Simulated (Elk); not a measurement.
KF (Carobbiite):

```
K F
1.0
     0.00000    2.67185    2.67185
     2.67185    0.00000    2.67185
     2.67185    2.67185    0.00000
K F
1 1
Direct
  0.00000 0.00000 0.00000
  0.50000 0.50000 0.50000
```

Base run:

* Program: Elk 11.2.3 (patched build)
* Functional: LDA
* Potentials or basis: APW+lo
* rgkmax: 8
* k mesh: 9 × 9 × 9
* Occupations: fermi-dirac, width 0.05 eV
* Spin: no spin polarisation

Its results: band gap on the k mesh 5.80 eV, direct.

Problem. The run is repeated on the same cell with these changes: functional from LDA to PBEsol. What comes out?

Solution. Band gap on the k mesh 6.05 eV, direct.

Not every run made on this cell is shown here.

Of two timed runs behind this (inputs of 2 atoms), the shorter needed 12 s of wall time and the longer 14 s, on 2 threads of Intel Xeon Platinum 8259CL (Skylake/Cascade Lake). The hosts were shared with other jobs.
